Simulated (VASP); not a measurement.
Crystal: SrCoO3.

```xyz
5
Lattice="3.8289 0.0000 0.0000 0.0000 3.8289 0.0000 0.0000 0.0000 3.8289" Properties=species:S:1:pos:R:3 pbc="T T T"
Sr    0.0000    0.0000    0.0000
Co    1.9145    1.9145    1.9145
O     1.9145    1.9145    0.0000
O     0.0000    1.9145    1.9145
O     1.9145    0.0000    1.9145
```

Base run:

```yaml
Program: VASP 6.6.1
Functional: PBEsol
Potentials_or_basis: VASP PAW PBE potentials, release 64 (Sr_sv, Co, O)
Cutoff: 520 eV
k_mesh: 5 × 5 × 5
Occupations: gaussian, width 0.05 eV
Spin: collinear spin, twin_end start
Starting_moments: "[0.01, 2.91, 0.3, 0.3, 0.3] μB"
Fixed_moment: 3.75 μB
Hubbard_terms: Co d U = 8.0 eV
```

Its results: pressure -4.8 GPa; net moment 3.75 μB per cell; site moments Sr +0.01; Co +3.10; O +0.19 μB.

The run is repeated on the same cell with these changes: fixed moment from 3.75 μB to none; moments at the start from [0.01, 2.91, 0.3, 0.3, 0.3] to [0.02, 2.61, 0.1, 0.1, 0.1]. What comes out?

Pressure 2.4 GPa; net moment 5.00 μB per cell; site moments Sr -0.01; Co +3.52; O +0.46 μB.

Caveats: the PAW data sets were made with another functional, which shifts forces and pressure a little; a cell with one magnetic atom can't hold antiferromagnetic order, which such compounds often take; the total moment is fixed, so each spin has its own Fermi level (some runs).

Of two timed runs behind this (PBEsol+U single point; inputs of 5 atoms), the shorter needed 59 s of wall time and the longer 1.8 min, on one MPI rank of AMD EPYC 7R13 (Zen 3). Launch command: `mpirun -np 1 vasp_std > vasp.out`. The hosts were shared, so the times are rough.
